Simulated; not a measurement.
# SiO2: scans of the energy surface, part 2 of 2

Aim: for SiO2, break the symmetry and see whether a relaxation comes back.

DFT PBE, scalar-relativistic, plane waves, PAW. Earlier steps stand in the parts before.

## (11) Relaxation of the disturbed structure

Input file input.yaml:

```yaml
crystal:
  lattice:
    - [-4.505255031, 4.505255031, 2.6365110839]
    - [4.505255031, -4.505255031, 2.6365110839]
    - [4.505255031, 4.505255031, -2.6365110839]
  atoms:
    - { symbol: Si, position: [0.175681463, 0.1741664619, 0.3439466691] }
    - { symbol: Si, position: [0.8231212411, 0.1791483155, 0.0060628247] }
    - { symbol: Si, position: [0.188996654, 0.8337229548, 0.0039931143] }
    - { symbol: Si, position: [0.8243970443, 0.8136669181, 0.6484708746] }
    - { symbol: O, position: [0.5047188321, 0.5122013758, 0.4889362054] }
    - { symbol: O, position: [0.0047304294, 0.5028117525, 0.002546506] }
    - { symbol: O, position: [0.5037231864, 0.0029236614, 0.0055246191] }
    - { symbol: O, position: [0.0247874704, 0.0144281147, 0.5055533931] }
    - { symbol: O, position: [-0.0205472025, 0.2039731541, 0.205938165] }
    - { symbol: O, position: [0.7746076093, -0.0194172123, 0.7768948532] }
    - { symbol: O, position: [0.1922740326, -0.016620836, 0.2087042913] }
    - { symbol: O, position: [0.0035092399, 0.7989953394, 0.8034284842] }
basis:
  ecutwfc: 420
kpoints:
  mp_grid: { grid: [6, 6, 6] }
hamiltonian:
  xc: pbe
scf:
  occupations: { method: gaussian, width: 0.05 }
output:
  forces: true
  stress: true
  eigenvalues: true
relax:
  adjacent_minimum: "off"
  f_tol: 0.01
  max_steps: 80
  cell: { stress_tol: 0.1 }
```

The run is started by

```sh
> dft run input.yaml --threads 2 --pin off --max-ram 5120MiB --backend cpu --events-out ev --progress --plain --runs-dir out
```

What it wrote:

```text
Warning: RAYON_NUM_THREADS=2 ignored (pool sized by the plan → 2); use --threads N
Engine: dft, aarch64-unknown-linux-gnu
Pseudopotentials: kind: paw
Pseudopotential: Si, paw, valence charge 4, recommended cutoff 420 eV (normal), Si.paw
Pseudopotential: O, paw, valence charge 6, recommended cutoff 420 eV (normal), O.paw
Functional definition: PBE
  parameter kappa = 0.804
  parameter beta = 0.06672455060314922
  exchange = pbe_x(kappa = kappa, mu = beta*pi^2/3)
  correlation = pbe_c(beta = beta)
Crystal: 12 atoms, lattice volume = 214.056 Å³
Basis set: ecut = 420 eV, 4173 PW (Γ), exchange–correlation on 96×96×96 points (8 copies of the dense FFT grid, shifted against one another)
Bands: 44, of which v1, the nominal top of the filled ones, is band 32 counted from 1 (31 counted from 0)
Symmetry: 1 space group operations
Space group: P1 (ITA 1), of the structure as read, at distance tolerance 6.0e-5 Å
k-points: 112 of 216 (time reversal used)
Non-local potential: Si, projectors of the file, l = 0: 2, l = 1: 2, l = 2: 2
Non-local potential: O, projectors of the file, l = 0: 2, l = 1: 2, l = 2: 1
PAW form: soft (Blöchl's): semilocal exchange-correlation on the pseudo side does not see the compensation charge
PAW one-centre angular grid: Si, 110 points (default); XC on 64 Gauss nodes
PAW one-centre angular grid: O, 110 points (default); XC on 64 Gauss nodes
Initial density: superposition of atomic densities (neutral atoms: chi_scale 0, normalization atom), corrected by the library's trained network
Initial wavefunctions: pseudopotential atomic-orbital guess
Functional: x = pbe(κ = 0.804, μ = 0.2195149727645171), c = pbe(β = 0.06672455060314922)
SCF iter   1: F=—  HF=-7095.435331 eV  |F-HF|=—  |Δ(HF+E_count)|=         —  Δρ=1.71e-3  dr2=4.41e-3  ethr=1.77e-3  ⟨swp⟩=6.9  Hψ=26384  notcnv=0  defer=143
preconditioner: auto → Resta (q_TF=auto, 2.231 Å⁻¹)  ε∞=2.6  [insulator: Δε(μ)=4.979 eV  Ē_g=16.145 eV  σ=0.050 eV  W_gap=1.00  n_scr=44 (ndim 8)  ℏωp=20.3 eV  f_vac=0.344  D(μ)=0.00/eV (n_scr^D=0)  ε∞_Penn≈2.6]
SCF iter   2: F=—  HF=-7095.437173 eV  |F-HF|=—  |Δ(HF+E_count)|=   1.84e-3  Δρ=6.15e-4  dr2=3.76e-4  ethr=6.89e-6  ⟨swp⟩=2.0  Hψ=9157  notcnv=0  defer=666
SCF iter   3: F=—  HF=-7095.437559 eV  |F-HF|=—  |Δ(HF+E_count)|=   3.85e-4  Δρ=2.97e-4  dr2=1.18e-4  ethr=5.88e-7  ⟨swp⟩=2.1  Hψ=7158  notcnv=0  defer=666
SCF iter   4: F=—  HF=-7095.437727 eV  |F-HF|=—  |Δ(HF+E_count)|=   1.68e-4  Δρ=3.64e-5  dr2=3.61e-6  ethr=1.85e-7  ⟨swp⟩=2.0  Hψ=7510  notcnv=0  defer=666
SCF iter   5: F=—  HF=-7095.437763 eV  |F-HF|=—  |Δ(HF+E_count)|=   3.63e-5  Δρ=2.33e-5  dr2=9.58e-7  ethr=5.64e-9  ⟨swp⟩=2.0  Hψ=7831  notcnv=0  defer=666
SCF iter   6: F=—  HF=-7095.437763 eV  |F-HF|=—  |Δ(HF+E_count)|=   5.91e-7  Δρ=1.15e-5  dr2=2.09e-7  ethr=1.50e-9  ⟨swp⟩=2.0  Hψ=7788  notcnv=0  defer=666
SCF iter   7: F=-7095.437763 eV  HF=-7095.437763 eV  |F-HF|=4.60e-9  |Δ(HF+E_count)|=   7.68e-8  Δρ=2.10e-6  dr2=8.49e-9  ethr=1.56e-10  ⟨swp⟩=13.0  Hψ=25906  notcnv=0
SCF 1 converged in 7 iterations: F = -7095.437763 eV  dr2 = 8.49e-9
relax step   1: F+E_penalty+E_count = -7095.43776279 eV  Δ(F+E_penalty+E_count) = +0.000e0 eV  max|allowed force component| = 5.348e0 eV/Å  Δτ_max = 0.0000 Å  P = +0.900 GPa  Ω = 214.056 Å³  (7 SCF iters, dr2 threshold 1.00e-7 eV, accepted)
Crystal: 12 atoms, lattice volume = 213.863 Å³
Basis set: ecut = 420 eV, 4185 PW (Γ), exchange–correlation on 96×96×96 points (8 copies of the dense FFT grid, shifted against one another)
Initial density: handed on by an earlier stage of this run
Initial wavefunctions: those handed on with the density
iter 1 solved again at ethr=1.03e-4 eV; its pass at ethr=3.10e-3 eV (dr2=6.62e-2 eV) is discarded
SCF iter   1: F=—  HF=-7095.948345 eV  |F-HF|=—  |Δ(HF+E_count)|=         —  Δρ=6.35e-3  dr2=6.80e-2  ethr=1.03e-4  ⟨swp⟩=3.2  Hψ=23432  notcnv=0
preconditioner: auto → Resta (q_TF=auto, 2.231 Å⁻¹)  ε∞=2.6  [insulator: Δε(μ)=5.167 eV  Ē_g=16.211 eV  σ=0.050 eV  W_gap=1.00  n_scr=44 (ndim 8)  ℏωp=20.3 eV  f_vac=0.343  D(μ)=0.00/eV (n_scr^D=0)  ε∞_Penn≈2.6]
SCF iter   2: F=—  HF=-7095.928756 eV  |F-HF|=—  |Δ(HF+E_count)|=   1.96e-2  Δρ=2.86e-3  dr2=1.40e-2  ethr=1.03e-4  ⟨swp⟩=2.9  Hψ=8827  notcnv=0
SCF iter   3: F=—  HF=-7095.925382 eV  |F-HF|=—  |Δ(HF+E_count)|=   3.37e-3  Δρ=1.21e-3  dr2=2.11e-3  ethr=2.19e-5  ⟨swp⟩=2.1  Hψ=7621  notcnv=0
SCF iter   4: F=—  HF=-7095.924978 eV  |F-HF|=—  |Δ(HF+E_count)|=   4.04e-4  Δρ=2.58e-4  dr2=1.58e-4  ethr=3.30e-6  ⟨swp⟩=2.0  Hψ=7763  notcnv=0
SCF iter   5: F=—  HF=-7095.925026 eV  |F-HF|=—  |Δ(HF+E_count)|=   4.81e-5  Δρ=6.50e-5  dr2=1.13e-5  ethr=2.48e-7  ⟨swp⟩=2.4  Hψ=8505  notcnv=0
SCF iter   6: F=—  HF=-7095.925029 eV  |F-HF|=—  |Δ(HF+E_count)|=   3.09e-6  Δρ=5.46e-5  dr2=4.73e-6  ethr=1.76e-8  ⟨swp⟩=2.0  Hψ=7934  notcnv=0
SCF iter   7: F=-7095.925028 eV  HF=-7095.925028 eV  |F-HF|=4.30e-9  |Δ(HF+E_count)|=   1.07e-6  Δρ=7.65e-6  dr2=1.16e-7  ethr=1.87e-9  ⟨swp⟩=7.5  Hψ=28824  notcnv=0
SCF 2 converged in 7 iterations: F = -7095.925028 eV  dr2 = 1.16e-7
relax step   2: F+E_penalty+E_count = -7095.92502766 eV  Δ(F+E_penalty+E_count) = -4.873e-1 eV  max|allowed force component| = 2.981e0 eV/Å  Δτ_max = 0.0488 Å  P = +0.190 GPa  Ω = 213.863 Å³  energy of the carried Pulay correction = +5.268e-4 eV  (7 SCF iters, dr2 threshold 1.20e-6 eV, accepted)
Crystal: 12 atoms, lattice volume = 211.868 Å³
Basis set: ecut = 420 eV, 4139 PW (Γ), exchange–correlation on 96×96×96 points (8 copies of the dense FFT grid, shifted against one another)
iter 1 solved again at ethr=5.80e-4 eV; its pass at ethr=3.10e-3 eV (dr2=3.71e-1 eV) is discarded
SCF iter   1: F=—  HF=-7096.414255 eV  |F-HF|=—  |Δ(HF+E_count)|=         —  Δρ=1.52e-2  dr2=3.73e-1  ethr=5.80e-4  ⟨swp⟩=2.8  Hψ=27727  notcnv=0
preconditioner: auto → Resta (q_TF=auto, 2.235 Å⁻¹)  ε∞=2.6  [insulator: Δε(μ)=5.408 eV  Ē_g=16.306 eV  σ=0.050 eV  W_gap=1.00  n_scr=44 (ndim 8)  ℏωp=20.4 eV  f_vac=0.337  D(μ)=0.00/eV (n_scr^D=0)  ε∞_Penn≈2.6]
SCF iter   2: F=—  HF=-7096.309701 eV  |F-HF|=—  |Δ(HF+E_count)|=   1.05e-1  Δρ=7.27e-3  dr2=8.22e-2  ethr=5.80e-4  ⟨swp⟩=3.4  Hψ=9127  notcnv=0
SCF iter   3: F=—  HF=-7096.290892 eV  |F-HF|=—  |Δ(HF+E_count)|=   1.88e-2  Δρ=2.64e-3  dr2=1.01e-2  ethr=1.28e-4  ⟨swp⟩=3.1  Hψ=9895  notcnv=0
SCF iter   4: F=—  HF=-7096.289055 eV  |F-HF|=—  |Δ(HF+E_count)|=   1.84e-3  Δρ=6.36e-4  dr2=6.89e-4  ethr=1.57e-5  ⟨swp⟩=2.0  Hψ=7721  notcnv=0
SCF iter   5: F=—  HF=-7096.289227 eV  |F-HF|=—  |Δ(HF+E_count)|=   1.72e-4  Δρ=1.85e-4  dr2=6.41e-5  ethr=1.08e-6  ⟨swp⟩=2.6  Hψ=8356  notcnv=0
SCF iter   6: F=—  HF=-7096.289236 eV  |F-HF|=—  |Δ(HF+E_count)|=   9.60e-6  Δρ=8.07e-5  dr2=1.13e-5  ethr=1.00e-7  ⟨swp⟩=2.0  Hψ=8054  notcnv=0
SCF iter   7: F=-7096.289238 eV  HF=-7096.289238 eV  |F-HF|=3.62e-8  |Δ(HF+E_count)|=   1.53e-6  Δρ=1.39e-5  dr2=4.96e-7  ethr=1.87e-9  ⟨swp⟩=7.4  Hψ=28386  notcnv=0
SCF 3 converged in 7 iterations: F = -7096.289238 eV  dr2 = 4.96e-7
relax step   3: F+E_penalty+E_count = -7096.28923774 eV  Δ(F+E_penalty+E_count) = -3.642e-1 eV  max|allowed force component| = 1.252e-1 eV/Å  Δτ_max = 0.2000 Å  P = -0.105 GPa  Ω = 211.868 Å³  energy of the carried Pulay correction = +5.978e-3 eV  (7 SCF iters, dr2 threshold 1.20e-6 eV, accepted)
[... from here on, the SCF cycles and remarks between the steps are left out ...]
relax step   4: F+E_penalty+E_count = -7096.31923767 eV  Δ(F+E_penalty+E_count) = -3.000e-2 eV  max|allowed force component| = 9.646e-2 eV/Å  Δτ_max = 0.1069 Å  P = +0.089 GPa  Ω = 209.431 Å³  energy of the carried Pulay correction = +1.270e-2 eV  (7 SCF iters, dr2 threshold 9.79e-7 eV, accepted)
relax step   5: F+E_penalty+E_count = -7096.35754426 eV  Δ(F+E_penalty+E_count) = -3.831e-2 eV  max|allowed force component| = 1.150e-1 eV/Å  Δτ_max = 0.1573 Å  P = -0.163 GPa  Ω = 206.205 Å³  energy of the carried Pulay correction = +2.173e-2 eV  (7 SCF iters, dr2 threshold 5.82e-7 eV, accepted)
relax step   6: F+E_penalty+E_count = -7096.39301710 eV  Δ(F+E_penalty+E_count) = -3.547e-2 eV  max|allowed force component| = 4.316e-2 eV/Å  Δτ_max = 0.1620 Å  P = +0.092 GPa  Ω = 201.975 Å³  energy of the carried Pulay correction = +3.378e-2 eV  (7 SCF iters, dr2 threshold 8.26e-7 eV, accepted)
relax step   7: F+E_penalty+E_count = -7096.39701676 eV  Δ(F+E_penalty+E_count) = -4.000e-3 eV  max|allowed force component| = 4.614e-3 eV/Å  Δτ_max = 0.0334 Å  P = +0.001 GPa  Ω = 201.166 Å³  energy of the carried Pulay correction = +3.611e-2 eV  (7 SCF iters, dr2 threshold 1.16e-7 eV, accepted)
relax step   8: F+E_penalty+E_count = -7096.39774099 eV  Δ(F+E_penalty+E_count) = -7.242e-4 eV  max|allowed force component| = 2.795e-2 eV/Å  Δτ_max = 0.0202 Å  P = +0.051 GPa  Ω = 200.879 Å³  energy of the carried Pulay correction = +3.694e-2 eV  (9 SCF iters, rejected (line search))
relax step   9: F+E_penalty+E_count = -7096.39761883 eV  Δ(F+E_penalty+E_count) = -6.021e-4 eV  max|allowed force component| = 1.756e-2 eV/Å  Δτ_max = 0.0099 Å  P = -0.036 GPa  Ω = 200.972 Å³  energy of the carried Pulay correction = +3.667e-2 eV  (9 SCF iters, accepted)
relax step  10: F+E_penalty+E_count = -7096.39762246 eV  Δ(F+E_penalty+E_count) = -3.633e-6 eV  max|allowed force component| = 7.638e-4 eV/Å  Δτ_max = 0.0081 Å  P = +0.000 GPa  Ω = 201.003 Å³  energy of the carried Pulay correction = +3.658e-2 eV  (7 SCF iters, dr2 threshold 1.93e-8 eV, accepted)
relax step  11: F+E_penalty+E_count = -7096.37247439 eV  Δ(F+E_penalty+E_count) = +2.515e-2 eV  max|allowed force component| = 9.547e-4 eV/Å  Δτ_max = 0.0000 Å  P = -0.256 GPa  Ω = 201.003 Å³  stress off target by 2.93e-1 GPa  SCF on the basis re-selected at this cell (its energy is not comparable with the rows above)  (5 SCF iters)
relax step  12: F+E_penalty+E_count = -7096.37828101 eV  Δ(F+E_penalty+E_count) = -5.807e-3 eV  max|allowed force component| = 2.265e-3 eV/Å  Δτ_max = 0.0203 Å  P = +0.002 GPa  Ω = 199.455 Å³  energy of the carried Pulay correction = +4.412e-3 eV  (7 SCF iters, dr2 threshold 2.15e-7 eV, accepted)
iter 1 solved again at ethr=6.10e-8 eV; its pass at ethr=3.10e-3 eV (dr2=3.90e-5 eV) is discarded
SCF iter   1: F=—  HF=-7096.374069 eV  |F-HF|=—  |Δ(HF+E_count)|=         —  Δρ=5.72e-5  dr2=9.27e-7  ethr=6.10e-8  ⟨swp⟩=3.7  Hψ=41556  notcnv=0
preconditioner: auto → Resta (q_TF=auto, 2.257 Å⁻¹)  ε∞=2.7  [insulator: Δε(μ)=5.517 eV  Ē_g=16.367 eV  σ=0.050 eV  W_gap=1.00  n_scr=44 (ndim 8)  ℏωp=21.0 eV  f_vac=0.303  D(μ)=0.00/eV (n_scr^D=0)  ε∞_Penn≈2.7]
SCF iter   2: F=—  HF=-7096.374004 eV  |F-HF|=—  |Δ(HF+E_count)|=   6.51e-5  Δρ=2.70e-5  dr2=2.30e-7  ethr=1.45e-9  ⟨swp⟩=2.0  Hψ=8457  notcnv=0
SCF iter   3: F=—  HF=-7096.374004 eV  |F-HF|=—  |Δ(HF+E_count)|=   3.72e-7  Δρ=8.47e-6  dr2=2.15e-8  ethr=3.60e-10  ⟨swp⟩=2.9  Hψ=9451  notcnv=0
SCF iter   4: F=-7096.374004 eV  HF=-7096.374004 eV  |F-HF|=1.82e-12  |Δ(HF+E_count)|=   3.30e-8  Δρ=4.69e-7  dr2=2.77e-10  ethr=1.00e-12  ⟨swp⟩=6.0  Hψ=23418  notcnv=0
SCF 13 converged in 4 iterations: F = -7096.374004 eV  dr2 = 2.77e-10
relax step  13: F+E_penalty+E_count = -7096.37400430 eV  Δ(F+E_penalty+E_count) = +4.277e-3 eV  max|allowed force component| = 2.249e-3 eV/Å  Δτ_max = 0.0000 Å  P = -0.022 GPa  Ω = 199.455 Å³  stress off target by 2.41e-2 GPa  SCF on the basis re-selected at this cell (its energy is not comparable with the rows above)  (4 SCF iters)
basis re-selected at this cell: Δ(F+E_penalty+E_count) = +4.277e-3 eV, ΔP = -0.024 GPa vs the last step (what re-selecting the basis moved, of the pressure what is left beyond the Pulay correction that the steps carried, after the strain that the cell walked since its last selection, with what the two solves' SCF thresholds leave and, on support functions, any second-order correction that the steps lacked; it is no measure of the basis error at this ecutwfc). This SCF's stress stands 2.41e-2 GPa from its target on what of the cell is left free (relax.cell.stress_tol is 1.00e-1 GPa) and its largest allowed force component is 2.25e-3 eV/Å (relax.f_tol is 1.00e-2 eV/Å): within both
SCF converged after 4 iterations
Free energy (F): -7096.374004 eV
Harris-Foulkes:  -7096.374004 eV  (|F-HF|=1.82e-12)
Internal energy: -7096.374004 eV  (E = F + TS)
E sigma→0 (E₀):  -7096.374004 eV
Fermi energy:    2.927916 eV
--- Per-component energies (eV) ---
  E_band       = -427.457560
  E_kinetic    = 1605.501193
  E_local      = -5179.985199  (includes V_loc(G=0)·N_el)
  E_nonlocal   = 479.311417
  E_hartree    = 1959.887182
  E_xc         = -815.323916
  E_vxc        = -946.103232  (∫ρ·V_xc dr)
  E_paw        = -3324.605278  (= ΣΔE_a)
  E_vpaw       = -305.976717  (= ΣTr[D̂ρ^β])
  E_aug_tail   = 0.020815  (compensation charges beyond the density's cutoff)
  E_ewald      = -1821.180219
  E_smearing   = -0.000000  (= −TS)
  E_closure    = -0.000000  (closes the sum)
  Σ components = -7096.374004   (vs F -7096.374004, Δ=0.00e0)
--- Forces (eV/Å), atoms counted from 1 ---
  atom   1  Si     0.00213600     0.00208118     0.00111192
  atom   2  Si     0.00101519    -0.00104125     0.00065695
  atom   3  Si    -0.00108976     0.00086985     0.00101146
  atom   4  Si    -0.00189032    -0.00191496     0.00136784
  atom   5  O     -0.00168430    -0.00195251     0.00085923
  atom   6  O     -0.00192233     0.00224862     0.00064739
  atom   7  O      0.00175073    -0.00173304     0.00080418
  atom   8  O      0.00201840     0.00198157    -0.00009143
  atom   9  O      0.00014868    -0.00068742    -0.00164254
  atom  10  O      0.00009268    -0.00067696    -0.00145655
  atom  11  O     -0.00046429     0.00073414    -0.00162086
  atom  12  O     -0.00011047     0.00009077    -0.00164899
  max |Σ_I F_I| component: 1.42e-6 eV/Å
--- Stress (GPa, compression-positive) ---
       -0.018964      -0.000093       0.000351
       -0.000093      -0.024116       0.000109
        0.000351       0.000109      -0.023427
  P = ⅓ Tr σ = -0.0222 GPa (-0.222 kbar)
--- Band table (eV; the first three rows and the last of 112) ---
  k-point 0: bands = ["-19.0908", "-18.2393", "-17.6931", "-17.6927", "-17.1211", "-17.0889", "-17.0885", "-17.0769", "-8.2911", "-8.2902", "-7.0244", "-5.4958", "-5.3829", "-5.3754", "-4.9326", "-4.8791", "-2.9297", "-2.4703", "-2.4656", "-2.2263", "-1.7102", "-1.7089", "-1.6316", "-1.6313", "-1.6161", "-0.9636", "-0.9388", "-0.9288", "-0.5298", "-0.4988", "-0.4657", "0.1225", "5.6864", "8.9444", "8.9802", "9.6696", "9.6957", "9.9280", "9.9289", "10.3974", "10.4004", "10.5323", "10.8910", "11.0474"]
  k-point 1: bands = ["-19.0558", "-18.3429", "-17.6906", "-17.6254", "-17.1145", "-17.0890", "-17.0884", "-17.0800", "-8.4034", "-8.2809", "-6.8518", "-5.4574", "-5.4265", "-5.3609", "-4.9766", "-4.9230", "-2.9280", "-2.4321", "-2.4263", "-2.2036", "-1.7817", "-1.7726", "-1.7090", "-1.6627", "-1.5612", "-1.0871", "-0.9572", "-0.8307", "-0.5170", "-0.4477", "-0.3492", "0.0667", "5.8693", "8.6341", "8.9924", "9.4755", "9.5530", "10.0190", "10.0533", "10.2265", "10.4733", "10.7424", "10.9123", "11.1641"]
  k-point 2: bands = ["-18.9576", "-18.5413", "-17.6857", "-17.5299", "-17.0987", "-17.0890", "-17.0884", "-17.0864", "-8.5809", "-8.2607", "-6.5218", "-5.5527", "-5.3507", "-5.3051", "-5.0839", "-5.0402", "-2.9131", "-2.3446", "-2.3234", "-2.1430", "-1.9698", "-1.9292", "-1.7508", "-1.7494", "-1.5109", "-1.2208", "-1.0051", "-0.6155", "-0.5026", "-0.4024", "-0.1455", "-0.0831", "6.3675", "7.9242", "8.9404", "9.1795", "9.5876", "10.1359", "10.2342", "10.2548", "10.3923", "10.8871", "10.9163", "11.1021"]
  k-point 111: bands = ["-18.6768", "-18.6762", "-18.2442", "-17.1049", "-17.1032", "-17.0811", "-17.0808", "-17.0731", "-9.3148", "-7.2494", "-6.1311", "-6.1212", "-5.4434", "-5.1836", "-5.1829", "-5.0374", "-3.0022", "-2.6492", "-2.5530", "-1.9336", "-1.9324", "-1.9026", "-1.8847", "-1.4663", "-1.4646", "-1.1668", "-1.1662", "-0.6512", "-0.6490", "-0.1783", "-0.1679", "0.1315", "7.8015", "7.8019", "8.1234", "8.5022", "9.2118", "9.2161", "9.7766", "9.9743", "10.9663", "10.9999", "11.0503", "11.4133"]
--- Relaxed structure (11 steps of the walk, 10 accepted, 2 SCFs on fresh bases) ---
  F+E_penalty+E_count = -7096.37400430 eV   max|allowed force component| = 2.249e-3 eV/Å   (the final SCF, on the basis selected at the relaxed cell)
  cell:  # Å, volume = 199.4554 Å³
    - [-4.423781739400311, 4.430750610161232, 2.54403335740941]
    - [4.423780472681961, -4.430758885794607, 2.5440453342032394]
    - [4.423686645338438, 4.4306637917327345, -2.544047498764295]
  atoms:
    - { symbol: Si, position: [0.17727417333378537, 0.177666377645353, 0.3554585455836019] }
    - { symbol: Si, position: [0.8222017552457168, 0.17766713921204075, 0.00039364868616006455] }
    - { symbol: Si, position: [0.17727203995469976, 0.8218086152592661, -0.0003925027354152773] }
    - { symbol: Si, position: [0.8222083664928863, 0.8218149220217582, 0.6445403787226439] }
    - { symbol: O, position: [0.5220702457803139, 0.5217374608038051, 0.44191926530541026] }
    - { symbol: O, position: [0.07980516729497311, 0.5217332596260583, -0.00033270013363710134] }
    - { symbol: O, position: [0.5220625804029547, 0.08014004289912488, 0.0003284173378487427] }
    - { symbol: O, position: [0.07982745932671745, 0.08015313610978622, 0.558081926372639] }
    - { symbol: O, position: [-0.050092944775035536, 0.16380313602829993, 0.21389849552401904] }
    - { symbol: O, position: [0.7364720310326158, -0.05126701115176865, 0.787738994356356] }
    - { symbol: O, position: [0.16099511343491915, -0.051265348695815685, 0.21226196345286721] }
    - { symbol: O, position: [-0.05009598752454673, 0.7360082701420922, 0.7861035675275063] }
```

Run time: 13 min. Hardware: 2 threads of Arm Neoverse V1, shared host; peak memory 1 GiB.

Relaxation path:

```csv
step,E - E(step 1) (eV/cell),largest force component (eV/Å),pressure (GPa),volume (Å³)
1,0.0000,5.3482,0.90,214.06
2,-0.4873,2.9806,0.19,213.86
3,-0.8515,0.1252,-0.10,211.87
4,-0.8815,0.0965,0.09,209.43
5,-0.9198,0.1150,-0.16,206.21
6,-0.9553,0.0432,0.09,201.97
7,-0.9593,0.0046,0.00,201.17
8,-0.9600,0.0280,0.05,200.88
9,-0.9599,0.0176,-0.04,200.97
10,-0.9599,0.0008,0.00,201.00
11,-0.9347,0.0010,-0.26,201.00
12,-0.9405,0.0023,0.00,199.46
13,-0.9362,0.0022,-0.02,199.46
```

Step 1 is the start. Steps 11, 13 each repeat the geometry before them on a plane-wave basis chosen anew, so the energy can jump there without any move. Step 8 was tried and not accepted.

|  | before | after | change |
| --- | --- | --- | --- |
| a (Å) | 6.895 | 6.758 | -2.0 % |
| b (Å) | 6.895 | 6.758 | -2.0 % |
| c (Å) | 6.895 | 6.758 | -2.0 % |
| α (°) | 98.41 | 98.22 | -0.2 % |
| β (°) | 98.41 | 98.07 | -0.3 % |
| γ (°) | 135.04 | 135.77 | +0.5 % |
| volume (Å³/atom) | 17.84 | 16.62 | -6.8 % |
| shortest distance (Å) | 1.525 | 1.622 | +6.4 % |
| space group (0.01 Å) | P1 | Imm2 | changed |

## (12) What came out

What follows sums up all 2 parts. Changes of volume or cell count from the first structure of part 1.

| quantity | value |
| --- | --- |
| cost of the disturbance (symmetry broken, then relaxed, step 5) | 244.0 meV/atom |
| end of the relaxation, from the reference (symmetry broken, then relaxed, step 5) | +217.4 meV/atom |
| final space group (symmetry broken, then relaxed, step 5) | P-1 (tolerance 0.05 Å; reference I4/mmm) |
| cost of the disturbance (test of stability by relaxation, step 8) | 68.6 meV/atom |
| end of the relaxation, from the reference (test of stability by relaxation, step 8) | -9.4 meV/atom |
| final space group (test of stability by relaxation, step 8) | I4mm (tolerance 0.05 Å; reference I4/mmm) |
| volume change (test of stability by relaxation, step 8) | -6.82 % |
| step 3, run with pseudopotentials.kind nc, spin_polarized true, spin_orbit true (against step 2) | refused |
| step 10, run with xc rpbe, occupations.method tetrahedron_uncorrected, preconditioner resta, ecutwfc left out, width left out (against step 9) | converged; the pressure goes from 0.9 to 3.0 GPa; the gap on the mesh goes from 5.01 to 5.04 eV |

Symmetry broken, then relaxed, step 5: it ends 217.4 meV/atom above the reference, since the strained cell was held fixed. Test of stability by relaxation, step 8: it ends 9.4 meV/atom below the reference in I4mm: the more symmetric structure was not the lowest nearby.
